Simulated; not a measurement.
Geometry optimisation: input, command and trajectory.

```yaml
crystal:
  lattice:
    - [5.7563517301, 0.0, 0.0]
    - [0.0, 5.7563517301, 0.0]
    - [0.0, 0.0, 5.7563517301]
  atoms:
    - { symbol: Ni, position: [0.0, 0.0, 0.0] }
    - { symbol: Ni, position: [0.5, 0.0, 0.5] }
    - { symbol: Ni, position: [0.5, 0.5, 0.0] }
    - { symbol: Ni, position: [0.0, 0.5, 0.5] }
    - { symbol: Se, position: [0.3736022562, 0.3736022562, 0.3736022562] }
    - { symbol: Se, position: [0.1263977438, 0.6263977438, 0.8736022562] }
    - { symbol: Se, position: [0.8736022562, 0.1263977438, 0.6263977438] }
    - { symbol: Se, position: [0.6263977438, 0.8736022562, 0.1263977438] }
    - { symbol: Se, position: [0.6263977438, 0.6263977438, 0.6263977438] }
    - { symbol: Se, position: [0.8736022562, 0.3736022562, 0.1263977438] }
    - { symbol: Se, position: [0.1263977438, 0.8736022562, 0.3736022562] }
    - { symbol: Se, position: [0.3736022562, 0.1263977438, 0.8736022562] }
basis:
  ecutwfc: 420
kpoints:
  mp_grid: { grid: [6, 6, 6] }
hamiltonian:
  xc: pbe
scf:
  occupations: { method: gaussian, width: 0.1 }
output:
  forces: true
  stress: true
  eigenvalues: true
relax:
  adjacent_minimum: "off"
  f_tol: 0.01
  max_steps: 30
```

```bash
dft run input.yaml --threads 2 --pin off --max-ram 5120MiB --backend cpu --events-out ev --progress --plain --runs-dir out
```

The calculation used an electronic-structure code, DFT PBE, scalar-relativistic, plane waves, PAW.

The volume is held at 0.91 times that of the relaxed cell.

Of 3 frames 3 are shown, positions in Å and forces in eV/Å; the SCF threshold varies from step to step.

```xyz
12
Lattice="5.7564 0.0000 0.0000 0.0000 5.7564 0.0000 0.0000 0.0000 5.7564" Properties=species:S:1:pos:R:3:forces:R:3 pbc="T T T" step=1 free_energy_over_end_meV_per_atom=0.44
Ni    0.0000    0.0000    0.0000    0.0000    0.0000    0.0000
Ni    2.8782    0.0000    2.8782    0.0000    0.0000    0.0000
Ni    2.8782    2.8782    0.0000    0.0000    0.0000    0.0000
Ni    0.0000    2.8782    2.8782    0.0000    0.0000    0.0000
Se    2.1506    2.1506    2.1506   -0.0519   -0.0519   -0.0519
Se    0.7276    3.6058    5.0288    0.0519    0.0519   -0.0519
Se    5.0288    0.7276    3.6058   -0.0519    0.0519    0.0519
Se    3.6058    5.0288    0.7276    0.0519   -0.0519    0.0519
Se    3.6058    3.6058    3.6058    0.0519    0.0519    0.0519
Se    5.0288    2.1506    0.7276   -0.0519   -0.0519    0.0519
Se    0.7276    5.0288    2.1506    0.0519   -0.0519   -0.0519
Se    2.1506    0.7276    5.0288   -0.0519    0.0519   -0.0519
12
Lattice="5.7564 0.0000 0.0000 0.0000 5.7564 0.0000 0.0000 0.0000 5.7564" Properties=species:S:1:pos:R:3:forces:R:3 pbc="T T T" step=2 free_energy_over_end_meV_per_atom=0.14
Ni    0.0000    0.0000    0.0000    0.0000    0.0000    0.0000
Ni    2.8782    0.0000    2.8782    0.0000    0.0000    0.0000
Ni    2.8782    2.8782    0.0000    0.0000    0.0000    0.0000
Ni    0.0000    2.8782    2.8782    0.0000    0.0000    0.0000
Se    2.1470    2.1470    2.1470   -0.0294   -0.0294   -0.0294
Se    0.7312    3.6094    5.0251    0.0294    0.0294   -0.0294
Se    5.0251    0.7312    3.6094   -0.0294    0.0294    0.0294
Se    3.6094    5.0251    0.7312    0.0294   -0.0294    0.0294
Se    3.6094    3.6094    3.6094    0.0294    0.0294    0.0294
Se    5.0251    2.1470    0.7312   -0.0294   -0.0294    0.0294
Se    0.7312    5.0251    2.1470    0.0294   -0.0294   -0.0294
Se    2.1470    0.7312    5.0251   -0.0294    0.0294   -0.0294
12
Lattice="5.7564 0.0000 0.0000 0.0000 5.7564 0.0000 0.0000 0.0000 5.7564" Properties=species:S:1:pos:R:3:forces:R:3 pbc="T T T" step=3 free_energy_over_end_meV_per_atom=0.00
Ni    0.0000    0.0000    0.0000    0.0000    0.0000    0.0000
Ni    2.8782    0.0000    2.8782    0.0000    0.0000    0.0000
Ni    2.8782    2.8782    0.0000    0.0000    0.0000    0.0000
Ni    0.0000    2.8782    2.8782    0.0000    0.0000    0.0000
Se    2.1422    2.1422    2.1422   -0.0008   -0.0008   -0.0008
Se    0.7360    3.6142    5.0204    0.0008    0.0008   -0.0008
Se    5.0204    0.7360    3.6142   -0.0008    0.0008    0.0008
Se    3.6142    5.0204    0.7360    0.0008   -0.0008    0.0008
Se    3.6142    3.6142    3.6142    0.0008    0.0008    0.0008
Se    5.0204    2.1422    0.7360   -0.0008   -0.0008    0.0008
Se    0.7360    5.0204    2.1422    0.0008   -0.0008   -0.0008
Se    2.1422    0.7360    5.0204   -0.0008    0.0008   -0.0008
```

It took 57 s on 2 threads of Arm Neoverse V1 (shared host), peak memory 0.8 GiB.

Spin polarisation was left out, and a magnetic state may lie lower.